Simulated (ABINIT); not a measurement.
Input of an ABINIT 10.8.3 (patched build) run:

File run.abi:

```
ndtset 7
getwfk -1
scalecart1 3*0.9795861087
scalecart2 3*0.9864848297
scalecart3 3*0.9932883884
scalecart4 3*1.0000000000
scalecart5 3*1.0066227096
scalecart6 3*1.0131594038
scalecart7 3*1.0196128224

pp_dirpath "./"
pseudos "Zn.GGA_PBE-JTH.xml"

acell 5.1356176097 5.1356176097 5.1356176097
rprim
    -0.5773502692     0.5773502692     0.5773502692
     0.5773502692    -0.5773502692     0.5773502692
     0.5773502692     0.5773502692    -0.5773502692
ntypat 1
znucl 30
natom 1
typat 1
xred
     0.0000000000     0.0000000000     0.0000000000

ecut 26.0
pawecutdg 48.0

kptopt 1
ngkpt 12 12 12
nshiftk 1
shiftk 0.0 0.0 0.0

ixc -497498
usekden 1
pawxcdev 0

nband 10
occopt 3
tsmear 0.00183747

nstep 100
tolvrs 1.0e-7

iomode 3
prtwf 1
prtden 0
prteig 0
prtebands 0
```

Potentials or basis: JTH PAW PBE v2.0.

The run is started by

```sh
$ abinit run.abi > log 2>&1
```

(1) What does it give for the bulk modulus?

(2) What does it give for the equilibrium volume?

Results:

(1) 77 GPa (rough).

(2) 14.32 Å³/atom (rough: see the caveat).

Caveat: pressures at fixed basis lie under the slope of the energies; the minimum lies near or beyond the end of the volumes run; the PAW data sets were made with another functional, which shifts forces and pressure a little.

The r2SCAN equation of state behind this took 9.6 min of wall time on one thread of Arm Neoverse V1. The host was shared with other jobs, which can slow a run.
